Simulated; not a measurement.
# Equation of state of K3NaP2O6F2 and its gap

A database entry relaxed whole under r2SCAN (P-3m1):

```yaml
crystal:
  lattice:
    - [5.72993, 0.00000, 0.00000]
    - [-2.86496, 4.96226, 0.00000]
    - [0.00000, 0.00000, 7.34975]
  atoms:
    - { symbol: K, position: [0.66667, 0.33333, 0.16827] }
    - { symbol: K, position: [0.33333, 0.66667, 0.83173] }
    - { symbol: K, position: [0.00000, 0.00000, 0.50000] }
    - { symbol: Na, position: [0.00000, 0.00000, 0.00000] }
    - { symbol: P, position: [0.66667, 0.33333, 0.74461] }
    - { symbol: P, position: [0.33333, 0.66667, 0.25539] }
    - { symbol: O, position: [0.81433, 0.18567, 0.79379] }
    - { symbol: O, position: [0.81433, 0.62865, 0.79379] }
    - { symbol: O, position: [0.37135, 0.18567, 0.79379] }
    - { symbol: O, position: [0.18567, 0.81433, 0.20621] }
    - { symbol: O, position: [0.62865, 0.81433, 0.20621] }
    - { symbol: O, position: [0.18567, 0.37135, 0.20621] }
    - { symbol: F, position: [0.66667, 0.33333, 0.52287] }
    - { symbol: F, position: [0.33333, 0.66667, 0.47713] }
```

The cell was scaled uniformly, its shape held, and the atoms relaxed at each volume with plane-wave PAW DFT (r2SCAN, 500 eV, 6×6×4 Γ-centred mesh, fermi-dirac occupations of width 0.020 eV; no spin, no spin-orbit coupling). One row is withheld.

```
volume (Å³/atom)  energy over the lowest (meV/atom)  pressure (GPa)  gap over mesh and path (eV)
          14.031                                7.2            2.76                        5.702
          14.330                                3.1            1.72                        5.609
          14.628                                  ?               ?                            ?
          14.927                                0.0            0.00                        5.433
          15.226                                0.7           -0.71                        5.348
          15.524                                2.6           -1.33                        5.266
          15.823                                5.6           -1.88                        5.186
```

Task: Fit the pressures of the other rows to the third-order Birch-Murnaghan form.

Result: With f = [(V₀/V)^(2/3) − 1]/2 and P = 3B₀f(1 + 2f)^(5/2)[1 + 3(B₀′ − 4)f/2], least squares gives V₀ = 14.93 Å³ an atom, B₀ = 37.7 GPa and B₀′ = 5.4; the rows miss the fit by less than 0.01 GPa. The slope of the energies differs from these pressures by less than 0.05 GPa.

Task: How does the gap move with volume?

Result: A parabola in ln(V/V₀) through the other rows has the slope dE_g/d ln V = -4.3 eV at V₀, so by B₀ the gap moves by +114 meV a GPa at this fixed shape: it widens under pressure.

Task: What does the withheld row hold?

Result: The fit gives 0.81 GPa at 14.628 Å³; the run gave 0.81 GPa and 0.7 meV an atom. Its gap is 5.519 eV, against 5.519 eV from the parabola.

Caveats: the shape of the cell was held, so B₀ is an upper bound where the axes differ in stiffness; 0 K, fixed nuclei; the symmetry was kept, and this need not be the phase that is stable at 0 K; one mesh for all volumes; r2SCAN gaps lie as a rule under measured ones; the slope of the gap can be off by tens of per cent, more where shallow d levels or spin-orbit coupling act on the edges; pressure is positive in compression.

Timing: 8 timed runs behind this (inputs of 14 atoms) took 12 to 29 s of wall time each (median 26 s), on 4 threads of AMD EPYC 9R45 (Zen 5). Launch command: `dft run input.yaml --threads 4 --pin off --max-ram 10240MiB --backend cpu --events-out ev --progress --plain --runs-dir out`. The hosts were shared with other jobs. The program was a development build.
